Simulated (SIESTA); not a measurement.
The system is AlAs.

```
CELL_PARAMETERS angstrom
0.00000 2.83040 2.83040
2.83040 0.00000 2.83040
2.83040 2.83040 0.00000
ATOMIC_POSITIONS crystal
As 0.75000 0.75000 0.75000
Al 0.00000 0.00000 0.00000
```

Base run:

| Item | Value |
| --- | --- |
| Program | SIESTA 5.4.2 |
| Functional | BLYP |
| Potentials or basis | PseudoDojo 0.4 standard (PBE files) |
| Basis | DZP (energy shift 0.003 Ry; two zetas on semicore shells) |
| Grid cutoff | 500 Ry |
| Energy shift | 0.003 Ry |
| k mesh | 8 × 8 × 8 |
| Occupations | fermi-dirac, width 0.05 eV |
| Spin | no spin polarisation |

Its results: band gap on the k mesh 1.88 eV, indirect (least direct gap 2.40 eV); pressure 6.0 GPa.

Task: After a change of settings the same cell gave: band gap on the k mesh 1.47 eV, indirect (least direct gap 2.10 eV); pressure -0.5 GPa. Which change was it?
A. functional from BLYP to AM05; potentials or basis from PseudoDojo 0.4 standard (PBE files) to PseudoDojo 0.4 standard (PBEsol files)
B. functional from BLYP to vdW-DF-cx
C. functional from BLYP to PBEsol; potentials or basis from PseudoDojo 0.4 standard (PBE files) to PseudoDojo 0.4 standard (PBEsol files)
D. functional from BLYP to LDA; potentials or basis from PseudoDojo 0.4 standard (PBE files) to PseudoDojo 0.4 standard (LDA files)

Result: D.

Caveats: the basis of atomic orbitals isn't converged, which shifts pressures, moduli and gaps; the potentials were made for another functional, which shifts forces and pressure (some runs).

Runs at the PBE level aren't shown here.

Wall time of the runs with 2 atoms in the input: LDA band structure, 25 s; PBEsol band structure, 26 s; BLYP band structure, 27 s; AM05 band structure, 28 s; vdW-DF-cx band structure, 37 s. They ran on one thread of AMD EPYC 9R45 (Zen 5). Launch command of the longest: `siesta AlAs.fdf > AlAs.out 2>&1`. This isn't a like-for-like benchmark. The hosts were shared, so the times are rough.
